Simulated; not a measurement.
KAs₄ClO₆, one structure, two calculations

Cell: an entry of the Crystallography Open Database (COD) whose atoms were relaxed with PBE, the cell held.

Space group P6/mmm (No. 191); a = 5.2255, c = 8.8479 Å, γ = 120.00°.

```
site  Wyckoff  site symmetry       x       y       z
   K       1a          6/mmm  0.0000  0.0000  0.0000
  As       4h            3m.  0.3333  0.6667  0.2975
  Cl       1b          6/mmm  0.0000  0.0000  0.5000
   O       6i            2mm  0.5000  0.5000  0.1838
```

One atom of each set is listed.

First run. Level of theory: DFT, PBE, plane waves and PAW, scalar-relativistic, 420 eV cutoff, Γ-centred 5×5×3 k-points, Fermi–Dirac smearing 0.02 eV.

```tsv
site	V_zz (10²¹ V/m²)	η
K	1.18	0.00
As	-23.9	0.00
Cl	-0.61	0.00
O	-9.41	0.97
```

Second run. The same atoms and settings, except that the cutoff is 300 eV.

Problem. What does the second run give?

Solution. 

| site | V_zz | η | change of V_zz |
| --- | --- | --- | --- |
| K | 1.17 | 0.00 | -0.01 |
| As | -23.8 | 0.00 | +0.06 |
| Cl | -0.60 | 0.00 | +0.01 |
| O | -8.99 | 0.96 | +0.42 |

The largest change of V_zz is on O, from -9.41 to -8.99. In per cent, |V_zz| changes by -1 on K, 0 on As, -1 on Cl, -4 on O (all sites that start above 0.5).

For the second run: At this cell the principal stresses reach 5 GPa in size with PBE, which can matter for small gradients.

Timing: of two timed runs behind this (inputs of 12 atoms), the shorter needed 6.4 s of wall time and the longer 21 s, on one thread of Intel Xeon 6975P-C (Granite Rapids). Launch command: `dft run input.yaml --threads 1 --pin off --max-ram 2560MiB --backend cpu --events-out ev --progress --plain --runs-dir out`. The hosts were shared, so the times are rough. The program was a development build.
